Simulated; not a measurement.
# Ga2Se3 at a changed volume: Quadrupolar parameters

The cell is an entry of the Crystallography Open Database (COD), relaxed with PBE at fixed cell and then changed (volume scaled by 0.96, ions relaxed).

Space group Cc (No. 9); a = 6.5700, b = 11.4925, c = 6.5700 Å, β = 108.12°.

| site | Wyckoff | site symmetry | x | y | z |
| --- | --- | --- | --- | --- | --- |
| Ga1 | 4a | 1 | 0.5290 | 0.2532 | 0.0048 |
| Ga3 | 4a | 1 | 0.5000 | 0.9145 | 0.0012 |
| Se5 | 4a | 1 | 0.6373 | 0.7329 | 0.8959 |
| Se7 | 4a | 1 | 0.6778 | 0.0788 | 0.8897 |
| Se9 | 4a | 1 | 0.1261 | 0.9227 | 0.8560 |

One atom of each set is listed; the run and its k-mesh use a cell of 10 atoms with edges of 6.62, 6.62, 6.57 Å.

Level of theory: DFT, PBE, plane waves and PAW, scalar-relativistic, 420 eV cutoff, Γ-centred 8×8×7 k-points, Fermi–Dirac smearing 0.02 eV.

V_zz is the principal component of the electric field gradient with the largest magnitude, η = (V_xx − V_yy)/V_zz and C_Q = eQV_zz/h.

71Ga: I = 3/2, Q = 107.0 mb. Q values from Pyykkö, Mol. Phys. 116, 1328 (2018).

```
site  atoms                      first shell  V_xx, V_yy, V_zz (10²¹ V/m²)     η  C_Q (MHz)
 Ga1      2              4 Se at 2.35–2.46 Å             1.35, 3.01, -4.37  0.38      -11.3
 Ga3      2              4 Se at 2.34–2.46 Å             2.12, 2.95, -5.07  0.16      -13.1
 Se5      2              3 Ga at 2.45–2.46 Å            7.36, 8.58, -15.93  0.08          –
 Se7      2              3 Ga at 2.45–2.46 Å            6.93, 7.78, -14.71  0.06          –
 Se9      2  2 Ga at 2.34–2.35 Å, angle 101°            10.94, 22.5, -33.4  0.35          –
```

At Ga1 and Ga3 V_zz points along its shortest bond, to Se (within 4°) in each case. At Se5 and Se7 V_zz stands upright on the plane through its three neighbours (within 5°) in each case. At Se9 V_zz stands upright on the plane of its two bonds (within 1°).

Se has no stable isotope with a ground-state quadrupole moment in the table, so no C_Q is given.

The relaxation (3 steps) took 98 s of wall time (6.2 min of CPU time) and 2.4 GiB at its peak, on 4 threads of AMD EPYC 9R14 (Zen 4) (x86_64; 16 cores open to the job, memory cap 8.0 GiB, no GPU), a shared host with a load of 0.1 a core.
